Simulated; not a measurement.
# HfS2: what symmetry allows forces and stress to be

```
CELL_PARAMETERS angstrom
3.63966 0.00000 0.00000
-1.81983 3.15204 0.00000
0.00000 0.00000 6.05556
ATOMIC_POSITIONS crystal
Hf 0.00000 0.00000 0.00000
S 0.70236 0.40472 0.76395
S 0.33333 0.66667 0.23605
```

Level of theory: DFT PBE, scalar-relativistic, plane waves, PAW.

Plane waves to 420 eV, a k mesh through Γ of 9×9×6 on the computed 3-atom cell and Gaussian smearing (0.02 eV); no spin polarisation.

This distorted cell has space group Cm, with 2 operations.

Q: Without a calculation: in which directions can each atom feel a force?

A: A force must be left unchanged by every operation that keeps its atom in place, so it lies in the space that those operations leave fixed. Atoms that the group maps onto each other feel forces of one size.
| atom | site symmetry | operations at the site | equivalent to atom | allowed force (Cartesian) |
| --- | --- | --- | --- | --- |
| Hf1 | m | 2 | 1 | in the plane normal to (1.00, 0.00, 0.00) |
| S2 | m | 2 | 2 | in the plane normal to (1.00, 0.00, 0.00) |
| S3 | m | 2 | 3 | in the plane normal to (1.00, 0.00, 0.00) |

That leaves 6 independent force components of 9, tied by 2 conditions that the forces sum to zero, so 4 remain. A relaxation in this cell that keeps the symmetry moves the atoms in these directions alone.

Q: And the stress tensor?

A: It must be invariant under the point group, which leaves 4 independent components: xz, xy vanish.

Q: Do the computed values obey this?

A: Yes. Forces (eV/Å):
```
Hf1  0.000  0.817  0.525
S2   0.000 -1.476 -0.754
S3   0.000  0.660  0.229
```

Stress (GPa, compression positive, xx yy zz yz xz xy): 0.09 4.82 4.27 6.95 0.00 0.00. The program imposes the same operations on density, forces and stress, so this confirms the analysis and is no independent test of the calculation.

Spin–orbit coupling is left out, which can shift energies with elements as heavy as these. The cell holds layers, and where no dispersion correction was added their binding is poorly described.

Run time: the PBE single point behind this (3 atoms in its input) took 32 s (wall time) on one thread (processor not recorded). The program was a development build.
